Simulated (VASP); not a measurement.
# CoO (I4/mmm) in VASP: notebook

One crystal, CoO, is run at these levels: PBEsol+D3(BJ)+U, PBE+U; tasks: single point, relaxation of the atoms.

Program: VASP 6.6.1. These are calculated values, not measurements. Logs are shortened: lines on timing, memory, paths and dates and some standing lists are left out, and cuts for length are marked.

## (1) The crystal as given

It takes space group I4/mmm (No. 139, tetragonal). The conventional cell has a = 3.016 Å, b = 3.016 Å, c = 4.214 Å, α = 90.00°, β = 90.00°, γ = 90.00°. Co (site symmetry 4/mmm) is surrounded by 6 O at 2.11 to 2.13 Å. Around O (site symmetry 4/mmm) lie 6 Co at 2.11 to 2.13 Å.

## (2) Single point, PBEsol+D3(BJ)+U, collinear spin, ferrimagnetic start

File run.py:

```python
from ase.calculators.vasp import Vasp
from ase.dft.bandgap import bandgap
from ase.io import read

atoms = read('CoO.cif')
atoms.set_initial_magnetic_moments([2.0, -1.0, 0.0, 0.0])
calc = Vasp(
    directory='calc',
    xc='pbesol',
    pp='PBE',
    setups='minimal',
    prec='Accurate',
    encut=500,
    ediff=1e-06,
    ismear=0,
    sigma=0.05,
    lreal=False,
    lasph=True,
    nelm=120,
    algo='Fast',
    isif=2,
    lwave=False,
    lcharg=False,
    ispin=2,
    lorbit=11,
    lmaxmix=4,
    ldautype=2,
    ldauprint=1,
    ivdw=12,
    ldau_luj={'Co': {'L': 2, 'U': 8, 'J': 0}},
    kpts=[11, 11, 11],
    gamma=True,
)
atoms.calc = calc

print('energy (eV):', atoms.get_potential_energy())
print('free energy (eV):', atoms.get_potential_energy(force_consistent=True))
print('forces (eV/A):')
print(atoms.get_forces())
print('stress (eV/A^3, Voigt):', atoms.get_stress())
print('Fermi level (eV):', calc.get_fermi_level())
print('moment (muB):', atoms.get_magnetic_moment())
print('site moments (muB):', atoms.get_magnetic_moments())
gap, top, bottom = bandgap(calc)
print('band gap (eV):', gap, 'from (spin, k, band)', top, 'to', bottom)
```

File CoO.cif:

```cif
data_CoO
_cell_length_a 2.99810276
_cell_length_b 2.99810276
_cell_length_c 5.99620553
_cell_angle_alpha 119.60466520
_cell_angle_beta 119.60466520
_cell_angle_gamma 90.68611480
_space_group_name_H-M_alt 'P1'
_space_group_name_Hall 'P 1'
_space_group_IT_number 1
loop_
_space_group_symop_operation_xyz
'x,y,z'
loop_
_atom_site_label
_atom_site_type_symbol
_atom_site_symmetry_multiplicity
_atom_site_Wyckoff_symbol
_atom_site_fract_x
_atom_site_fract_y
_atom_site_fract_z
_atom_site_occupancy
Co1 Co 1 a 0.0000000000 0.0000000000 0.0000000000 1
Co2 Co 1 a 0.0000000000 0.0000000000 0.5000000000 1
O1 O 1 a 0.5000000000 0.5000000000 0.0000000000 1
O2 O 1 a 0.5000000000 0.5000000000 0.5000000000 1
```

Potentials or basis: VASP PAW PBE potentials, release 64 (Co, O).

Launch:

```sh
python run.py
```

Log:

```text
energy (eV): -24.75922666
free energy (eV): -24.75922666
forces (eV/A):
[[ 0.  0.  0.]
 [ 0. -0.  0.]
 [ 0.  0.  0.]
 [-0. -0.  0.]]
stress (eV/A^3, Voigt): [-2.24115821e-01 -2.23804256e-01 -2.36014062e-01  2.68384892e-10
  2.62143383e-10  1.30083901e-02]
Fermi level (eV): 7.28599919
moment (muB): 6.49e-05
site moments (muB): [ 2.895 -2.893  0.042 -0.043]
band gap (eV): 2.1818 from (spin, k, band) (np.int64(0), np.int64(5), np.int64(14)) to (np.int64(1), np.int64(0), np.int64(15))
```

OUTCAR:

```text
ENCUT = 500.000000
   EDIFF = 1.00e-06
   GGA = PS
   PREC = Accurate
   ISIF = 2
   ISMEAR = 0
   ISPIN = 2
   LORBIT = 11
   NELM = 120
   IVDW = 12
   LASPH = .TRUE.
   LREAL = .FALSE.
 IVDW          = 12

 ion  position               nearest neighbor table
   1  0.000  0.000  0.000-   3 2.11   3 2.11   3 2.13   3 2.13   4 2.13   4 2.13   2 3.00   2 3.00
                             2 3.00   2 3.00   2 3.02   2 3.02   2 3.02   2 3.02
   2  0.000  0.000  0.500-   4 2.11   4 2.11   4 2.13   4 2.13   3 2.13   3 2.13   1 3.00   1 3.00
                             1 3.00   1 3.00   1 3.02   1 3.02   1 3.02   1 3.02
   3  0.500  0.500  0.000-   1 2.11   1 2.11   1 2.13   1 2.13   2 2.13   2 2.13
   4  0.500  0.500  0.500-   2 2.11   2 2.11   2 2.13   2 2.13   1 2.13   1 2.13

  LATTYP: Found a base centered orthorhombic cell.
 ALAT       =     4.2144950693
 B/A-ratio  =     1.0120472389
 C/A-ratio  =     1.0120472406

  Lattice vectors:

 A1 = (   2.9981027600,   0.0000000000,   0.0000000000)
 A2 = (  -0.0359013095,   2.9978877990,   0.0000000000)
 A3 = (  -0.0000000048,  -0.0000000048,   4.2652681055)

Analysis of symmetry for initial positions (statically):
=====================================================================
 Subroutine PRICEL returns following result:

  LATTYP: Found a body centered tetragonal cell.
 ALAT       =     3.0159999984
 C/A-ratio  =     1.3973790025

  Lattice vectors:

 A1 = (   2.9981027600,   0.0000000000,   0.0000000000)
 A2 = (  -0.0359013095,   2.9978877990,   0.0000000000)
 A3 = (  -1.4811007276,  -1.4989439019,   2.1326340527)

   2 primitive cells build up your supercell.

 Routine SETGRP: Setting up the symmetry group for a
 base centered orthorhombic supercell.

 Subroutine GETGRP returns: Found  8 space group operations
 (whereof  8 operations were pure point group operations)
 out of a pool of  8 trial point group operations.

The static configuration has the point symmetry D_2h.

Analysis of symmetry for dynamics (positions and initial velocities):
=====================================================================
 Subroutine PRICEL returns following result:

  LATTYP: Found a body centered tetragonal cell.
 ALAT       =     3.0159999984
 C/A-ratio  =     1.3973790025

  Lattice vectors:

 A1 = (   2.9981027600,   0.0000000000,   0.0000000000)
 A2 = (  -0.0359013095,   2.9978877990,   0.0000000000)
 A3 = (  -1.4811007276,  -1.4989439019,   2.1326340527)

   2 primitive cells build up your supercell.

 Routine SETGRP: Setting up the symmetry group for a
 base centered orthorhombic supercell.

 Subroutine GETGRP returns: Found  8 space group operations
 (whereof  8 operations were pure point group operations)
 out of a pool of  8 trial point group operations.

The dynamic configuration has the point symmetry D_2h.
[... 188 lines left out ...]
  o =  0.9788  v =  0.0000  0.0000  0.0000  0.0000  0.0000 -0.0000  0.7029  0.0000 -0.7113 -0.0000      0.0000  0.0000  0.0000  0.0000  0.0000  0.0000  0.0000  0.0000  0.0000  0.0000
  o =  0.9809  v =  0.0000  0.0000  0.0000  0.0000  0.0000 -0.0120 -0.0000  0.0000  0.0000 -0.9999      0.0000  0.0000  0.0000  0.0000  0.0000  0.0000  0.0000  0.0000  0.0000  0.0000
  o =  0.9831  v =  0.0000 -0.7029  0.0000  0.7113  0.0000  0.0000  0.0000  0.0000  0.0000  0.0000      0.0000  0.0000  0.0000  0.0000  0.0000  0.0000  0.0000  0.0000  0.0000  0.0000
  o =  0.9834  v =  0.0120  0.0000 -0.0000 -0.0000  0.9999  0.0000  0.0000  0.0000  0.0000  0.0000      0.0000  0.0000  0.0000  0.0000  0.0000  0.0000  0.0000  0.0000  0.0000  0.0000
  o =  0.9866  v = -0.0000 -0.7113 -0.0000 -0.7029  0.0000  0.0000  0.0000  0.0000  0.0000  0.0000      0.0000  0.0000  0.0000  0.0000  0.0000  0.0000  0.0000  0.0000  0.0000  0.0000
  o =  1.0373  v =  0.5609 -0.0000  0.8278 -0.0000 -0.0067  0.0000  0.0000  0.0000  0.0000  0.0000      0.0000  0.0000  0.0000  0.0000  0.0000  0.0000  0.0000  0.0000  0.0000  0.0000
  o =  1.0429  v = -0.8278  0.0000  0.5610  0.0000  0.0099  0.0000  0.0000  0.0000  0.0000  0.0000      0.0000  0.0000  0.0000  0.0000  0.0000  0.0000  0.0000  0.0000  0.0000  0.0000

atom =   2  type =  1  l = 2

 onsite density matrix

spin component  1

  0.1057 -0.0000 -0.0023 -0.0000 -0.0010
 -0.0000  0.9799  0.0000  0.0000  0.0000
 -0.0023  0.0000  0.0857  0.0000  0.0000
 -0.0000  0.0000  0.0000  0.9799 -0.0000
 -0.0010  0.0000  0.0000 -0.0000  0.0244

spin component  2

  1.0419 -0.0000 -0.0021 -0.0000 -0.0007
 -0.0000  0.9826 -0.0000 -0.0015  0.0000
 -0.0021 -0.0000  1.0388 -0.0000  0.0000
 -0.0000 -0.0015 -0.0000  0.9826 -0.0000
 -0.0007  0.0000  0.0000 -0.0000  0.9858

 occupancies and eigenvectors

  o =  0.0243  v =  0.0120 -0.0000  0.0000  0.0000  0.9999  0.0000  0.0000  0.0000  0.0000  0.0000      0.0000  0.0000  0.0000  0.0000  0.0000  0.0000  0.0000  0.0000  0.0000  0.0000
  o =  0.0854  v = -0.1142  0.0000 -0.9935  0.0000  0.0014  0.0000  0.0000  0.0000  0.0000  0.0000      0.0000  0.0000  0.0000  0.0000  0.0000  0.0000  0.0000  0.0000  0.0000  0.0000
  o =  0.1060  v =  0.9934  0.0000 -0.1142  0.0000 -0.0119  0.0000  0.0000  0.0000  0.0000  0.0000      0.0000  0.0000  0.0000  0.0000  0.0000  0.0000  0.0000  0.0000  0.0000  0.0000
  o =  0.9799  v =  0.0000  0.7029  0.0000 -0.7113  0.0000  0.0000  0.0000  0.0000  0.0000  0.0000      0.0000  0.0000  0.0000  0.0000  0.0000  0.0000  0.0000  0.0000  0.0000  0.0000
  o =  0.9799  v = -0.0000  0.7113  0.0000  0.7029  0.0000  0.0000  0.0000  0.0000  0.0000  0.0000      0.0000  0.0000  0.0000  0.0000  0.0000  0.0000  0.0000  0.0000  0.0000  0.0000
  o =  0.9811  v =  0.0000  0.0000  0.0000  0.0000  0.0000 -0.0000 -0.7113 -0.0000 -0.7029  0.0000      0.0000  0.0000  0.0000  0.0000  0.0000  0.0000  0.0000  0.0000  0.0000  0.0000
  o =  0.9840  v =  0.0000  0.0000  0.0000  0.0000  0.0000  0.0000 -0.7029  0.0000  0.7113  0.0000      0.0000  0.0000  0.0000  0.0000  0.0000  0.0000  0.0000  0.0000  0.0000  0.0000
  o =  0.9857  v =  0.0000  0.0000  0.0000  0.0000  0.0000  0.0120  0.0000  0.0000 -0.0000  0.9999      0.0000  0.0000  0.0000  0.0000  0.0000  0.0000  0.0000  0.0000  0.0000  0.0000
  o =  1.0377  v =  0.0000  0.0000  0.0000  0.0000  0.0000  0.4460 -0.0000  0.8950 -0.0000 -0.0053      0.0000  0.0000  0.0000  0.0000  0.0000  0.0000  0.0000  0.0000  0.0000  0.0000
  o =  1.0430  v =  0.0000  0.0000  0.0000  0.0000  0.0000 -0.8950  0.0000  0.4460  0.0000  0.0107      0.0000  0.0000  0.0000  0.0000  0.0000  0.0000  0.0000  0.0000  0.0000  0.0000

 number of electron      30.0000011 magnetization       0.0000649

 Free energy of the ion-electron system (eV)
  ---------------------------------------------------
  ext. energy  EPLUGINS =         0.00000000
  ---------------------------------------------------
  free energy    TOTEN  =       -23.90635013 eV

  energy without entropy =      -23.90635013  energy(sigma->0) =      -23.90635013

 E-fermi :   7.2860     XC(G=0): -12.6309

 val. band max:        7.0019438209   @ k =   0.4545   0.0000   0.0000
 cond. band min:       9.1836900702   @ k =   0.0000   0.0000   0.0000
 fundamental gap:      2.1817462493
 Fermi energy:         7.2859991879

 spin component 1

 k-point     1 :       0.0000    0.0000    0.0000
  band No.  band energies     occupation
      1     -11.8015      1.00000
      2     -10.4621      1.00000
      3       0.0103      1.00000
      4       0.0351      1.00000
      5       0.8561      1.00000
      6       1.1401      1.00000
[... 1097 lines left out ...]
     19      13.0529      0.00000
     20      15.9168      0.00000

 [... further k-points ...]

------------------------ aborting loop because EDIFF is reached ----------------------------------------

 Edisp (eV)   -0.85288

 E8    (eV) :    -0.5215

  FORCE on cell =-STRESS in cart. coord.  units (eV):
  Direction    XX          YY          ZZ          XY          YZ          ZX
  --------------------------------------------------------------------------------------
  -------------------------------------------------------------------------------------
  Total       8.59173     8.57978     9.04786    -0.49869    -0.00000    -0.00000
  in kB     359.07313   358.57395   378.13621   -20.84174    -0.00000    -0.00000
  external pressure =      365.26 kB  Pullay stress =        0.00 kB

 VOLUME and BASIS-vectors are now :
 -----------------------------------------------------------------------------
  energy-cutoff  :      500.00
  volume of cell :       38.34
      direct lattice vectors                 reciprocal lattice vectors
     2.998102760  0.000000000  0.000000000     0.333544271  0.003994371  0.234451851
    -0.035901309  2.997887799  0.000000000     0.000000000  0.333568188  0.234451851
    -2.962201455 -2.997887804  4.265268105     0.000000000  0.000000000  0.234451850

 POSITION                                       TOTAL-FORCE (eV/Angst)
 -----------------------------------------------------------------------------------
      0.00000      0.00000      0.00000         0.000000      0.000000      0.000000
     -1.48110     -1.49894      2.13263         0.000000     -0.000000      0.000000
      1.48110      1.49894      0.00000         0.000000      0.000000      0.000000
     -0.00000     -0.00000      2.13263        -0.000000     -0.000000      0.000000
 -----------------------------------------------------------------------------------
    total drift:                                0.000000     -0.000000     -0.000000

  FREE ENERGIE OF THE ION-ELECTRON SYSTEM (eV)
  ---------------------------------------------------
  free  energy   TOTEN  =       -24.7592266563 eV

  energy  without entropy=      -24.7592266563  energy(sigma->0) =      -24.75922666

 total charge

# of ion       s       p       d       tot
------------------------------------------
    1        0.314   0.385   7.179   7.879
    2        0.313   0.389   7.178   7.880
    3        1.543   3.462   0.000   5.005
    4        1.545   3.471   0.000   5.016
--------------------------------------------------
tot          3.715   7.707  14.357  25.779

 magnetization (x)

# of ion       s       p       d       tot
------------------------------------------
    1        0.022   0.022   2.852   2.895
    2       -0.022  -0.022  -2.850  -2.893
    3        0.005   0.037   0.000   0.042
    4       -0.005  -0.039   0.000  -0.043
--------------------------------------------------
tot          0.000  -0.001   0.002   0.001
```

INCAR:

```text
ENCUT = 500.000000
SIGMA = 0.050000
EDIFF = 1.00e-06
ALGO = Fast
GGA = PS
PREC = Accurate
ISIF = 2
ISMEAR = 0
ISPIN = 2
LDAUPRINT = 1
LDAUTYPE = 2
LMAXMIX = 4
LORBIT = 11
NELM = 120
IVDW = 12
LASPH = .TRUE.
LCHARG = .FALSE.
LWAVE = .FALSE.
LREAL = .FALSE.
LDAU = .TRUE.
LDAUL = 2 -1
LDAUU = 8.000 0.000
LDAUJ = 0.000 0.000
MAGMOM = 1*2.0000 1*-1.0000 2*0.0000
```

Wall time 5.4 min (1 thread of Intel Xeon Platinum 8488C (Sapphire Rapids), shared host); peak memory 0.38 GiB.

Results:

* Free energy: -24.7592 eV
* Pressure: 36.5 GPa
* Band gap on the k mesh: 2.18 eV
* Net moment: 0.00 μB per cell
* Site moments: Co +2.90, -2.89; O +0.04, -0.04 μB
* Valence electrons inside the program's atomic spheres: Co 7.88; O 5.00, 5.02
* Dispersion energy per atom: -0.213 eV

Eigenvalues of the final occupation matrices:
```
    site  spin  trace               eigenvalues
site 1 d     1   5.03  0.98 0.98 0.99 1.04 1.04
site 1 d     2   2.17  0.03 0.08 0.11 0.98 0.98
site 2 d     1   2.18  0.02 0.09 0.11 0.98 0.98
site 2 d     2   5.03  0.98 0.98 0.99 1.04 1.04
```

Caveat: the pressure on the cell as given is tens of GPa; the PAW data sets were made with another functional, which shifts forces and pressure a little; an odd mesh through Γ misses points on the zone boundary, where band edges often lie.

(Continued in part 2 of 2.)
